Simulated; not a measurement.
**Sb: one crystal by all-electron and frozen-core methods**

The same cell of Sb is computed with full-potential LAPW, PAW on the default files and datasets made for this crystal, to set the results side by side.

Method: DFT r²SCAN, scalar-relativistic.

### Step 1. The system as given

The structure is trigonal, space group R-3m (No. 166). Conventional cell: a = 4.354 Å, b = 4.354 Å, c = 11.490 Å, α = 90.00°, β = 90.00°, γ = 120.00°. Sb (site symmetry 3m) is surrounded by 3 Sb at 2.93 Å.

Structure file:

```cif
data_structure
_symmetry_space_group_name_H-M 'P 1'
_symmetry_Int_Tables_number 1
_cell_length_a 4.5812
_cell_length_b 4.5812
_cell_length_c 4.5812
_cell_angle_alpha 56.747
_cell_angle_beta 56.747
_cell_angle_gamma 56.747
_cell_volume 62.88
loop_
_atom_site_label
_atom_site_type_symbol
_atom_site_fract_x
_atom_site_fract_y
_atom_site_fract_z
_atom_site_occupancy
Sb1 Sb 0.26826 0.26826 0.26826 1
Sb2 Sb 0.73174 0.73174 0.73174 1
```

Structure from a Materials Project entry, not relaxed further.

Atoms are numbered in the order of the input: Sb1, Sb2.

### Step 2. Full-potential LAPW

Contents of input.yaml:

```yaml
crystal:
  lattice:
    - [2.177067324, 1.2569304056, 3.8298803211]
    - [-2.177067324, 1.2569304056, 3.8298803211]
    - [0.0, -2.5138608111, 3.8298803211]
  atoms:
    - { symbol: Sb, position: [0.26825625, 0.26825625, 0.26825625] }
    - { symbol: Sb, position: [0.73174375, 0.73174375, 0.73174375] }
kpoints:
  mp_grid: { grid: [11, 11, 11] }
  band_path:
    path:
      - [0.0, 0.0, 0.0]
      - [0.5, 0.5, 0.5]
      - [0.7615273227, 0.2384726773, 0.5]
      - [0.5, -0.2384726773, 0.2384726773]
      - [0.5, 0.0, 0.0]
      - [0.0, 0.0, 0.0]
      - [0.3692363387, -0.3692363387, 0.0]
      - [0.6307636613, 0.0, 0.3692363387]
      - [0.5, 0.0, 0.5]
    npoints: 8
scf:
  occupations: { method: fermi_dirac, width: 0.05 }
hamiltonian:
  xc: r2scan
  pseudopotentials: { kind: all_electron, lapw: { basis_error: 0.0005 } }
output:
  forces: true
  stress: true
  eigenvalues: true
  fatbands: true
  populations: true
  dos: { projected: true, de: 0.2, e_range: [-14, 8] }
```

### Step 3. PAW on the default files

input.yaml, as its differences from that of step 2:

```diff
@@ -26,3 +26,3 @@
   xc: r2scan
-  pseudopotentials: { kind: all_electron, lapw: { basis_error: 0.0005 } }
+  pseudopotentials: { kind: paw }
 output:
@@ -31,4 +31,5 @@
   eigenvalues: true
-  fatbands: true
+  efg: { contact_densities: true }
   populations: true
+  bader: true
   dos: { projected: true, de: 0.2, e_range: [-14, 8] }
```

### Step 4. Datasets made for this crystal

input.yaml, as its differences from that of step 3:

```diff
@@ -26,3 +26,3 @@
   xc: r2scan
-  pseudopotentials: { kind: paw }
+  pseudopotentials: { kind: all_electron, datasets: crystal }
 output:
@@ -32,4 +32 @@
   efg: { contact_densities: true }
-  populations: true
-  bader: true
-  dos: { projected: true, de: 0.2, e_range: [-14, 8] }
```

(Steps that only read results are left out.)

Q: Predict the outcome of this session. Wanted: pressure; gap; Bader charges.

The runs gave:

| quantity | value |
| --- | --- |
| pressure | LAPW 0.00, PAW -0.01, crystal datasets 0.00 GPa |
| gap (LAPW) | none |
| Bader charges (PAW) | Sb1 +0.00 e |

**Reading.** The pressure is within half a GPa of zero, so the volume is close to equilibrium at this level. There is no gap at this level: the crystal is a metal or semimetal here, or the functional closes a real gap. Spin-orbit coupling is left out of this run, though the cell holds Sb; it can open or close small gaps. Within 0.3 eV of the Fermi level the largest projected share is Sb 5p (81 %). The projection holds only the free atom's occupied shells (Sb 5s, Sb 5p in this range). The field gradient at Sb1, the largest by crystal datasets, is -6.92 by PAW and -7.17 by crystal datasets (10²¹ V/m²), within 5 %. No spin–orbit coupling: at heavy atoms the gradients can be off by tens of per cent for that reason. In pressure, PAW differs from LAPW by less than 0.01 GPa. The price, with the outputs that each input asks for: 37 s for LAPW against 23 s for PAW, about 1.6 to one.

Run times: 3 timed runs behind this (inputs of 2 atoms) needed 23 to 37 s of wall time each, on one thread (processor not recorded). The program was a development build.
